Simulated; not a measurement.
**ZrGa₃: do energies and stresses tell the same story?**

These are results of DFT PBE, scalar-relativistic, plane waves, PAW, not measurements.

Settings: cutoff 420 eV, Γ-centred mesh 14×14×14 on the computed 4-atom cell, Gaussian smearing of 0.10 eV; no spin polarisation.

Relaxed cell: I4/mmm, a = 3.917 Å, b = 3.917 Å, c = 9.180 Å, α = 90.00°, β = 90.00°, γ = 90.00°, 4 atoms in the primitive cell. Whether it is the stable form of this composition wasn't checked.

Energies at zero smearing and pressures from the stress tensor, at volumes with shape and atoms relaxed:
| V (Å³/atom) | E − E(first) (meV/atom) | P (GPa) |
| --- | --- | --- |
| 15.491 | 0.00 | 16.71 |
| 16.019 | -46.10 | 11.42 |
| 16.548 | -76.16 | 6.95 |
| 17.076 | -92.68 | 3.18 |
| 17.604 | -97.76 | 0.00 |
| 18.132 | -93.19 | -2.69 |
| 18.660 | -80.43 | -4.97 |
| 19.364 | -52.88 | -7.45 |

Task: Check P = −dE/dV between neighbouring volumes, and get the bulk modulus from the pressures alone.

Result: With 1 eV/Å³ = 160.2 GPa:
| middle V (Å³/atom) | −ΔE/ΔV (GPa) | mean P (GPa) |
| --- | --- | --- |
| 15.755 | 13.985 | 14.063 |
| 16.284 | 9.120 | 9.188 |
| 16.812 | 5.011 | 5.070 |
| 17.340 | 1.543 | 1.592 |
| 17.868 | -1.389 | -1.347 |
| 18.396 | -3.871 | -3.832 |
| 19.012 | -6.267 | -6.208 |

The two differ by 0.08 GPa at most. The mean of two end pressures misses the average over a step by about ΔV² P″/12, up to 0.07 GPa here; with that taken off 0.01 GPa remains. Around V = 17.604 Å³/atom, the two neighbours give B = −V ΔP/ΔV = 17.604 × 5.88 / 1.056 = 98.0 GPa, against B0 = 97.5 GPa from the Birch–Murnaghan fit of the energies.

Wall time of the runs with 4 atoms in the input, where recorded: PBE fixed-volume relaxation (7 runs), 84 s to 1.8 min each; PBE single point, 1.8 min; PBE cell relaxation, 2.9 min. They ran on one thread of Arm Neoverse V2. Launch command: `dft run input.yaml --threads 1 --pin off --max-ram 2560MiB --backend cpu --events-out ev --progress --plain --runs-dir out`. Each time covers all that its run computed. The hosts were shared with other jobs. The program was a development build.
